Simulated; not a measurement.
## AlRh: the effect of dispersion

The system is AlRh.

```
Rh Al
1.0
     2.97732    0.00000    0.00000
     0.00000    2.97732    0.00000
     0.00000    0.00000    2.97732
Rh Al
1 1
Direct
  0.50000 0.50000 0.50000
  0.00000 0.00000 0.00000
```

The cell comes from a database or a generator and needn't be the stable form of this composition.

Alike in all runs:

* Program: an electronic-structure code
* Task: relaxation of cell and atoms
* Functional: PBEsol
* Potentials or basis: built-in PAW
* Cutoff: 420 eV (not typed: the program's choice for these potentials)
* k mesh: 9 × 9 × 9
* Occupations: fermi-dirac, width 0.05 eV
* Spin: no spin polarisation

Each run relaxes the cell or the atoms first.

Question: One run gave: relaxed volume 12.74 Å³/atom; relaxed volume 12.74 Å³/atom. Which dispersion did it use?
A. D4
B. none
C. D3(BJ)

Answer: C.

```csv
dispersion,relaxed volume (Å³/atom),relaxed volume (Å³/atom)
none,13.12,13.12
D3(BJ),12.74,12.74
D4,12.87,12.87
```

Caveats: the plane-wave basis is chosen anew once the cell has moved, so the energies of steps on either side of that aren't comparable; the PAW data sets come from PBE, with cores solved anew for the run's functional, which leaves a small shift of forces and pressure; pairwise dispersion overbinds metals, which lowers pressure and volume (some runs).

Runs at the PBE level aren't shown here.

Wall time of the runs with 2 atoms in the input: PBEsol cell relaxation, 2 s; PBEsol+D3(BJ) cell relaxation, 2.5 s; PBEsol+D4 cell relaxation, 3.8 s. They ran on 2 threads of Arm Neoverse V2. Launch command: `dft run input.yaml --threads 2 --pin off --max-ram 5632MiB --backend cpu --events-out ev --progress --plain --runs-dir out`. This isn't a like-for-like benchmark. The hosts were shared, so the times are rough. The program was a development build.
